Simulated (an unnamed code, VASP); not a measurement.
## B26P27 (V_B) in two plane-wave programs

Aim: how closely do two programs agree when they are given the same cell, functional and k mesh? The cell is taken from a series of runs on this material, whose earlier steps may have relaxed, scaled, displaced or heated it; both programs get it as it stands.

Method: plane waves, with VASP 6.6.1 beside it; r2SCAN, in the unnamed code.

### Step 1. Set-up

The cell holds 53 atoms: 26 B and 27 P. Cell: a = 9.479 Å, b = 9.479 Å, c = 9.479 Å, α = 60.0°, β = 60.0°, γ = 60.0°. It derives from BP (BP (F-43m)). Nearest the centre at fractional (0.667, 0.333, 0.667): P40 at 1.84 Å, P37 at 1.84 Å, P46 at 1.85 Å, P38 at 1.85 Å, B18 at 3.12 Å, B3 at 3.13 Å, B25 at 3.13 Å, B13 at 3.14 Å. The cell carries charge −3.

Structure file:

```
B P
1.0
     0.00000    6.70249    6.70249
     6.70249    0.00000    6.70249
     6.70249    6.70249    0.00000
B P
26 27
Cartesian
  6.7035 6.7025 0.0042
  2.2382 2.2398 0.0019
  4.4937 11.1491 6.7205
  2.2307 0.0087 2.2334
  4.4822 8.9536 8.9283
  6.6849 4.4654 2.2349
  11.1703 6.7082 4.4799
  6.7009 2.2432 4.4713
  8.9356 4.4744 4.4825
  13.4027 8.9423 8.9402
  8.9355 4.4751 8.9378
  11.1645 6.7054 8.9393
  8.9206 8.9605 4.4767
  4.4624 4.4775 4.4661
  6.6699 6.7177 4.4727
  11.1635 8.9449 6.7064
  6.6991 4.4808 6.7057
  8.9088 6.7351 6.7174
  6.7154 11.1650 4.4772
  8.9367 6.7052 11.1686
  4.4743 8.9125 4.4748
  2.2211 4.4655 6.6794
  4.4761 6.7183 6.6701
  4.4699 4.4737 8.9343
  6.7110 6.7271 8.9250
  8.9262 8.9277 8.9343
  3.3467 3.3499 3.3493
  5.5918 5.5884 3.3524
  7.8128 7.8205 3.3616
  5.5794 3.3614 5.5836
  7.8087 5.6066 5.5826
  10.0370 7.8282 5.5855
  7.8147 3.3572 7.8173
  10.0498 5.5882 7.8123
  12.2809 7.8219 7.8204
  3.3456 5.5920 5.5972
  5.6386 7.8809 5.6324
  7.7712 10.0123 5.6348
  5.5773 5.6057 7.8150
  7.7581 7.9012 7.7897
  10.0386 10.0599 7.8204
  7.8073 5.5915 10.0509
  10.0508 7.8356 10.0516
  12.2808 10.0541 10.0632
  3.3631 7.8186 7.8147
  5.6577 9.9982 7.7940
  7.8189 12.2819 7.8196
  5.5809 7.8210 10.0528
  7.8190 10.0630 10.0547
  10.0493 12.2933 10.0552
  7.8190 7.8197 12.2892
  10.0673 10.0508 12.2881
  12.2864 12.2802 12.2905
```

### Step 2. The unnamed code: single point, r2SCAN

The unnamed code runs on its PAW soft_1 files.

A single point takes one fixed geometry, so differences don't come from the geometry; what else differs is listed under the comparison.

input.yaml

```yaml
crystal:
  checkpoint: "../qm3_M2.relax.run"
  host: checkpoint
total_charge: -3
basis:
  ecutwfc: 500
  xc_grid: 2
hamiltonian:
  xc: r2scan
  pseudopotentials: { kind: paw, paw: { folder: soft_1 } }
kpoints:
  mp_grid: { grid: [2, 2, 2], shift: [0.5, 0.5, 0.5] }
magnetization:
  spin_polarized: true
  initial_magnetization: 2
  spin_locking: { lock_magnetization: hard }
scf:
  occupations: { method: fixed }
  max_iter: 80
output:
  forces: true
  eigenvalues: true
  charged_corrections:
    epsilon: 9.31
    static_epsilon: 9.42
    defect_position: [0.666667, 0.333333, 0.666667]
  eigenstates: { localisation: true }
  populations: true
  efg: {}
checkpoint:
  read: "../qm3_M2.relax.run"
  write: "../qm3_M2.point.run"
  compress: false
  write_wavefunctions: false
  write_every: 100000
```

Command:

```
> dft run input.yaml --threads 8 --pin off --max-ram 15073MiB --backend cpu --events-out ev --progress --plain --runs-dir out
```

Numbers of over 12 decimals in the logs are rounded to 6 here.

The program printed:

```text
Warning: This run holds its total moment fixed (magnetization.spin_locking.lock_magnetization: hard) and mixes its density by anderson or broyden (scf.mixing.algorithm, typed or taken by auto). Slabs with a fixed moment have converged under broyden above another state at the same moment, at the default mixing steps and at smaller ones, and under scf.lower_state_search: standard, light or off a state that such a mixer [...]
crystal.checkpoint: the structure is that of <dir>, a `relax` run, at its step 6: its result, under r2scan at a charge of -3 e; 53 atoms read, 0 with a starting moment; crystal.structure_sha256 for this input is
Engine: dft, x86_64-unknown-linux-gnu
Pseudopotentials: kind: paw
Pseudopotential: B, paw, valence charge 3, recommended cutoff 500 eV (meta_gga), soft_1/B.paw
Pseudopotential: P, paw, valence charge 5, recommended cutoff 500 eV (meta_gga), soft_1/P.paw
Functional definition: r2SCAN
  parameter k0 = 0.174
  parameter k1 = 0.065
  parameter a1 = 4.9479
  exchange = r2scan_x(k0 = k0, k1 = k1, a1 = a1)
  correlation = r2scan_c
Crystal: 53 atoms, lattice volume = 602.196 Å³
Basis set: ecut = 500 eV, 15353 PW (Γ), exchange–correlation on 144×144×144 points (8 copies of the dense FFT grid, shifted against one another)
Bands: 162, of which v1, the nominal top of the filled ones, is band 108 counted from 1 (107 counted from 0)
Symmetry: 1 space group operations
Space group: P1 (ITA 1), of the structure as read, at distance tolerance 8.4e-5 Å
Magnetic group: BNS 1.1 (UNI 1), of the structure as read, at distance tolerance 8.4e-5 Å
k-points: 4 of 8 (time reversal used)
Non-local potential: B, projectors of the file, l = 0: 2, l = 1: 2, l = 2: 1
Non-local potential: P, projectors of the file, l = 0: 2, l = 1: 2, l = 2: 1
PAW form: soft (Blöchl's): semilocal exchange-correlation on the pseudo side does not see the compensation charge
PAW frozen core: B, regenerated for the run's functional (the file was generated under x = pbe(κ = 0.804, μ = 0.219515), c = pbe(β = 0.066725))
PAW frozen core: P, regenerated for the run's functional (the file was generated under x = pbe(κ = 0.804, μ = 0.219515), c = pbe(β = 0.066725))
PAW one-centre angular grid: B, 302 points (default); XC on 223 of its mesh's 2233 points in the sphere
PAW one-centre angular grid: P, 302 points (default); XC on 160 Gauss nodes
Initial density: read from a saved state, or passed on in memory by an earlier SCF of this step, an earlier step, the calling program or the single point that the run made first
Stability of the state it starts from, as read at its close in the collinear treatment: not read, because the mixer in use, unlike msr1, does not test its closes by its own steps (another_mixer); its run was given moments
Starting moments: Σ|m| = 2 μB on 53 of 53 sites; this step starts from the density that it was given
Initial wavefunctions: those read from a saved state, or passed on in memory by an earlier step or the calling program
Functional: x = r2scan, c = r2scan; τ floored in thin density (d = 2e-4 eV/Å³)
SCF iter   1: F=—  HF=-24557.311406 eV  |F-HF|=—  |Δ(HF+E_count)|=         —  Δρ=1.79e-7 (↑1.79e-7 ↓1.69e-7)  dr2=6.41e-10  dr2_τ=2.24e-12  dr2_m=7.17e-12  M=2.000 μB ∫|m|=2.019 μB  β_m=1.20  ethr=1.00e-12  ⟨swp⟩=3.5  Hψ=3066  notcnv=0
preconditioner: auto → Resta (q_TF=auto, 2.300 Å⁻¹)  ε∞=4.7  [insulator: Δε(μ)=0.028 eV  Ē_g=11.541 eV  n_scr=136 (ndim 8)  ℏωp=22.2 eV  f_vac=0.000  ε∞_Penn≈4.7]
spin=Collinear: Resta preconditioning applied to the charge; magnetization (m = ρ↑ − ρ↓) channel mixes plain (no charge-response kernel on spin).
SCF iter   2: F=-24557.311406 eV  HF=-24557.311406 eV  |F-HF|=1.46e-11  |Δ(HF+E_count)|=  8.00e-11  Δρ=1.37e-7 (↑1.37e-7 ↓1.30e-7)  dr2=4.41e-10  dr2_τ=1.25e-12  dr2_m=4.40e-13  M=2.000 μB ∫|m|=2.019 μB  ethr=1.00e-12  ⟨swp⟩=1.0  Hψ=1328  notcnv=0
SCF 1 converged in 2 iterations: F = -24557.311406 eV  dr2 = 4.41e-10
  greatest PAW one-centre occupation: 0.792 electrons in one spin orbital (limit 2), on the P atom at site 27 (counted from 0), in its partial waves of l = 0
this state was not tested for a lower state beside it, because the mixer in use, unlike msr1, does not test its closes by its own steps (another_mixer; see scf.mixing.algorithm and scf.lower_state_search)
SCF converged after 2 iterations
Magnetization: 2.0000 μB (109.0000 up, 107.0000 down)
Absolute magnetization: 2.0202 μB (∫|ρ↑−ρ↓|, with the PAW one-centre terms)
[...]
atom  53  P  V_zz =    +0.776167   η = 0.5622   by run symmetry: allowed
            electrostatic potential = -1495.628462 V   contact ρ = 16084.066049 e/Å³   contact ρ_s (e/Å³): all electrons +0.045235, valence +0.047078
--- Charged-cell corrections in eV (Makov–Payne, q = -3.000 e, ε = 9.310 of the electrons, 9.420 with the ions) ---
  F (periodic)     = -24557.311406  (uncorrected; the corrections below are reported, never added to it)
  E_corr1          = +2.380537  (monopole, q²α_M/2εL)
  F Makov-Payne    = n/a  (the rows are of the electrons' constant alone; dft place-levels tells what screens the charge)
  no potential alignment in this run, which stands beside a crystal: run the host's input off dft write-host-input, and read the two finished runs by dft place-levels (neither reads a slab, a wire or a sheet, whose cell leaves a vacuum)
--- Band table (eV; the first three rows and the last of 8) ---
  k-point 0 ↑: bands = [... 104 lower, 9.0177, 9.9406, 10.3617, 10.3946, 11.3892, 11.4172, 11.4616, 11.7315, ... 50 higher]
  k-point 1 ↑: bands = [... 104 lower, 8.7892, 9.2177, 10.1281, 10.1442, 11.2941, 12.2341, 12.3091, 12.3121, ... 50 higher]
  k-point 2 ↑: bands = [... 104 lower, 8.7843, 9.1746, 10.1024, 10.1776, 11.3033, 12.2413, 12.3059, 12.3140, ... 50 higher]
  k-point 3 ↓: bands = [... 104 lower, 8.8497, 9.5510, 10.2679, 10.5247, 11.3875, 12.2832, 12.3623, 12.3759, ... 50 higher]
--- Löwdin populations: 53 sites ---
  site symbol       q [e]    m [muB]
     0      B      3.7060     0.0175
     1      P      4.2990     0.0386
     2      B      3.7054     0.0203
     3      P      4.2945     0.0333
     4      B      3.6899     0.0408
     5      P      4.3003     0.0145
     6      B      3.7149     0.0201
     7      P      4.3012     0.0214
     8      B      3.7018     0.0275
     9      P      4.3025     0.0142
    10      B      3.7146     0.0119
    11      P      4.3000     0.0130
    12      B      3.7153     0.0142
    13      P      4.3024     0.0186
    14      B      3.7087     0.0203
    15      P      4.3127     0.0401
    16      B      3.7174     0.0234
    17      P      4.3031     0.0218
    18      B      3.7059     0.0212
    19      P      4.2966     0.0309
    20      B      3.7041     0.0119
    21      P      4.7447     0.0096
    22      B      3.7052     0.0159
    23      P      4.6626     0.1786
[...]
45      P      4.2997     0.0189
    46      P      4.3055     0.0183
    47      B      3.7158     0.0223
    48      P      4.3024     0.0221
    49      B      3.6993     0.0234
    50      P      4.3006     0.0133
    51      B      3.7134     0.0096
    52      P      4.2987     0.0128
  spilling = 0.009726 (of n_electrons = 216.000000)
```

The job ended after 24 s (8 threads of Intel Xeon Platinum 8375C at 2.90GHz (Ice Lake), shared host; peak memory 4.4 GiB).

### Step 3. VASP: single point, r2SCAN

The same cell, functional and mesh now go to VASP, with its own data sets.

Lines of VASP's logs that name or quote its potential files are left out.

INCAR

```
SYSTEM = B26P27
PREC = Accurate
ENCUT = 460
EDIFF = 1E-06
NELM = 200
ISMEAR = 0
SIGMA = 0.01
LREAL = Auto
ALGO = Normal
METAGGA = R2SCAN
LASPH = .TRUE.
NELECT = 216
NBANDS = 152
ISPIN = 2
MAGMOM = 0.01 0.01 0.03 0.01 0.02 0.01 0.01 0.01 0.01 0.01 0 0.01 0.02 0.01 0.01 0.01 0.01 0.03 0.02 0.01 0.01 0.01 0.01 0.01 0.02 0.01 0.02 0.01 0.01 0.01 0.01 0 0.01 0.02 0.01 0.01 0.01 0.06 0.01 0.09 0.01 0.02 0.01 0.01 0.01 0.09 0.01 0.01 0.01 0.01 0.01 0 0
LORBIT = 11
LWAVE = .FALSE.
LCHARG = .FALSE.
ISIF = 2
ISYM = 0
NUPDOWN = 2
GGA_COMPAT = .FALSE.
LMIXTAU = .TRUE.
KPAR = 4
```

POSCAR

```
B26P27
1.0
    0.0000000000      6.7024878823      6.7024878823
    6.7024878823      0.0000000000      6.7024878823
    6.7024878823      6.7024878823      0.0000000000
B P
26 27
Direct
    0.0002370011      0.0003869064      0.9997668580
    0.0002578804      0.0000266117      0.3339165378
    0.9978302082      0.0048525018      0.6655979127
    0.0008467248      0.3323737345      0.0004467036
    0.9996029101      0.3324813729      0.3362519699
    0.0011442894      0.3322983852      0.6650813908
    0.0013327835      0.6670587690      0.9995239750
    0.0010156168      0.6660929856      0.3336665130
    0.0015886102      0.6671921802      0.6659877812
    0.3341830396      0.9996732267      0.9999937981
    0.3340113632      0.9994938848      0.3336672470
    0.3342170272      0.9995134112      0.6662143794
    0.3369306949      0.3309823468      0.9999596985
    0.3342927527      0.3320440068      0.3337414902
    0.3372229517      0.3300978748      0.6650467760
    0.3347842100      0.6657960260      0.9997865313
    0.3347563212      0.6657278926      0.3337652570
    0.3389509340      0.6632671826      0.6659106193
    0.6659284023      0.0020567297      0.9998656497
    0.6666974764      0.9996338984      0.3337000214
    0.6649042665      0.0027354274      0.6648268751
    0.6657016381      0.3308464134      0.0005399425
    0.6648496920      0.3303179932      0.3375041726
    0.6667774822      0.6662085325      0.0006888706
    0.6670054953      0.6645932436      0.3366736351
    0.6666078108      0.6663817921      0.6653855135
    0.2500934695      0.2496192347      0.2497056454
    0.2498336891      0.2503401703      0.5839405568
    0.2513456371      0.2502005134      0.9154531758
    0.2510697075      0.5819943524      0.2504405690
    0.2521910001      0.5807303162      0.5843095629
    0.2519047182      0.5814440547      0.9160539779
    0.2506426833      0.9156918472      0.2502449705
    0.2499529099      0.9156272777      0.5837926339
    0.2507572114      0.9160267017      0.9162574945
    0.5851232346      0.2499625266      0.2491908399
    0.5874438496      0.2528944994      0.5883724583
    0.5875329374      0.2531632544      0.9062810581
    0.5851107812      0.5808791062      0.2512463180
    0.5917798918      0.5704290837      0.5870644768
    0.5849900770      0.5817990070      0.9159375775
    0.5844945009      0.9150786004      0.2497546726
    0.5845944640      0.9150869847      0.5844688612
    0.5845869755      0.9168196604      0.9154605170
    0.9153498501      0.2505976424      0.2511740093
    0.9052250206      0.2576222662      0.5864919850
    0.9162764165      0.2504011002      0.9161644864
    0.9170444411      0.5828226272      0.2498373263
    0.9174727930      0.5826658188      0.5839148295
    0.9175052278      0.5827083273      0.9166343598
    0.9168154914      0.9167183971      0.2498674623
    0.9154524618      0.9179103063      0.5841119855
    0.9163980285      0.9173196885      0.9157879383
```

KPOINTS

```
Points of the shifted mesh
8
Reciprocal
 0.2500000000  0.2500000000  0.2500000000 1
 0.2500000000  0.2500000000  0.7500000000 1
 0.2500000000  0.7500000000  0.2500000000 1
 0.2500000000  0.7500000000  0.7500000000 1
 0.7500000000  0.2500000000  0.2500000000 1
 0.7500000000  0.2500000000  0.7500000000 1
 0.7500000000  0.7500000000  0.2500000000 1
 0.7500000000  0.7500000000  0.7500000000 1
```

Potentials, in the order of the species: B and P (PBE family, release 64).

Command:

```
> mpirun -np 8 vasp_std
```

The program printed:

```text
[banner, memory and clock lines left out]
running    8 mpi-ranks, on    1 nodes
[...]
|                                                                             |
|           W    W    AA    RRRRR   N    N  II  N    N   GGGG   !!!           |
|           W    W   A  A   R    R  NN   N  II  NN   N  G    G  !!!           |
|           W    W  A    A  R    R  N N  N  II  N N  N  G       !!!           |
|           W WW W  AAAAAA  RRRRR   N  N N  II  N  N N  G  GGG   !            |
|           WW  WW  A    A  R   R   N   NN  II  N   NN  G    G                |
|           W    W  A    A  R    R  N    N  II  N    N   GGGG   !!!           |
|                                                                             |
|     For optimal performance we recommend to set                             |
|       NCORE = 2 up to number-of-cores-per-socket                            |
|     NCORE specifies how many cores store one orbital (NPAR=cpu/NCORE).      |
|     This setting can greatly improve the performance of VASP for DFT.       |
[...]
DAV:   5    -0.482299437291E+03   -0.29039E-01   -0.28970E-01  6024   0.107E+00BRMIX: very serious problems
 the old and the new charge density differ
 old charge density:   213.00000 new  216.00000
BRMIX: very serious problems
 the old and the new charge density differ
 old charge density:   213.00000 new  216.00000
BRMIX: very serious problems
 the old and the new charge density differ
 old charge density:   213.00000 new  216.00000
BRMIX: very serious problems
 the old and the new charge density differ
 old charge density:   213.00000 new  216.00000
    0.434E+01
DAV:   6    -0.449572942230E+03    0.32726E+02   -0.30517E+01  5520   0.119E+01    0.265E+01
DAV:   7    -0.421142301825E+03    0.28431E+02   -0.68167E+00  6024   0.614E+00    0.571E+00
DAV:   8    -0.426657382269E+03   -0.55151E+01   -0.10532E+01  5264   0.779E+00    0.287E+00
DAV:   9    -0.428877278387E+03   -0.22199E+01   -0.12107E+00  5456   0.310E+00    0.186E+00
[...]
DAV:  18    -0.428977066522E+03   -0.13439E-05   -0.18114E-06  3672   0.445E-03    0.264E-03
DAV:  19    -0.428977067811E+03   -0.12895E-05   -0.39459E-07  3048   0.202E-03    0.176E-03
DAV:  20    -0.428977067939E+03   -0.12796E-06   -0.53850E-08  2944   0.733E-04
   1 F= -.42897707E+03 E0= -.42897697E+03  d E =-.190494E-03  mag=     2.0000
```

Hardware: 8 MPI ranks of Intel Xeon Platinum 8488C (Sapphire Rapids), shared host.

From OUTCAR (step 3):

```text
  FREE ENERGIE OF THE ION-ELECTRON SYSTEM (eV)
  ---------------------------------------------------
  free  energy   TOTEN  =      -428.9770679391 eV

  energy  without entropy=     -428.9768774449  energy(sigma->0) =     -428.97697269

 magnetization (x)
# of ion       s       p       d       tot
------------------------------------------
    1        0.004   0.001   0.000   0.005
    2        0.005   0.001   0.000   0.006
    3        0.005   0.023   0.000   0.028
    4        0.004   0.003   0.000   0.008
    5        0.005   0.010   0.000   0.016
    6        0.004   0.001   0.000   0.005
    7        0.003   0.002   0.000   0.005
    8        0.006   0.001   0.000   0.007
    9        0.006   0.003   0.000   0.009
   10        0.006   0.001   0.000   0.007
   11        0.003   0.001   0.000   0.003
   12        0.004   0.000   0.000   0.005
   13        0.004   0.010   0.000   0.014
[...]
--------------------------------------------------
tot          0.235   0.622   0.000   0.857

[... 1 further part left out ...]
```

The cell is charged against a uniform background.

The run ends at a pressure of 16.14 GPa, with forces up to 0.23 eV/Å.

### Step 4. Side by side

Known differences besides the potentials themselves: VASP starts from the moments at which the unnamed code ended; VASP keeps PBE cores, the unnamed code makes them for the functional; fixed occupations in the unnamed code, narrow Gaussian smearing in VASP; the cutoff is 500 eV in the unnamed code and 460 eV in VASP (PREC = Accurate, projectors in real space); site moments are counted in spheres of each program's own size. Total energies have different zeros and are not compared.

The two programs side by side:

```
                             quantity  unnamed  VASP  difference
total moment, fixed by the input (μB)    2.00  2.00        0.00
                   moment on P40 (μB)    0.09  0.15       -0.06
                   moment on P38 (μB)    0.06  0.11       -0.05
                   moment on P46 (μB)    0.09  0.11       -0.02
```

Forces on 7 of the 53 atoms, those with the largest forces and the largest differences (eV/Å; atoms numbered as in POSCAR):

```
atom        unnamed x, y, z            VASP x, y, z
  B5   0.000, -0.004, 0.002    -0.061, 0.076, 0.050
 B19  0.011, -0.010, -0.001   -0.102, -0.088, 0.088
 B25   0.002, -0.001, 0.004  -0.089, -0.009, -0.001
 P38  -0.008, 0.010, -0.008    0.203, -0.105, 0.031
 P40  -0.007, -0.001, 0.007    0.182, 0.073, -0.123
 P42  0.012, -0.009, -0.002    0.157, 0.014, -0.053
 P46  -0.005, -0.005, 0.003  -0.116, -0.019, -0.010
```

The forces differ by 39 meV/Å r.m.s., where the r.m.s. force is 0.008 eV/Å in the unnamed code and 0.040 eV/Å in VASP: the atoms lie near their places of rest in the unnamed code, so a percentage would say little (all taken over all components). The cell carries a charge of -3 e against a uniform background, so its pressure also hangs on how the neutralising background is counted, and in a defect's cell a gap may be the spacing between its levels.

### Step 5. Summary of results

```
r.m.s. force difference (single point, r2SCAN) : 39 meV/Å
```

In words: The r.m.s. force difference is 39 meV/Å (single point, r2SCAN), beyond the 12 meV/Å picked in this series as the mark of a large difference. What causes the difference of the single point, r2SCAN pair stays open here. How closely two codes agree says nothing of how well the functional describes the real material.

[Lines on the potential files, build, host, timing and source positions are cut from VASP's logs without a mark.]

[Logs are printed without paths, hosts, clocks, repeated set-up lines and the standing remarks that a program may print on its own settings, such as how far it seeks lower states.]

[Hosts, paths, dates, database ids (printed as entryN), source tags and the programs' standing remarks are cut or masked in the printed files.]

[VASP runs that did not converge can be left out without a line of their own.]
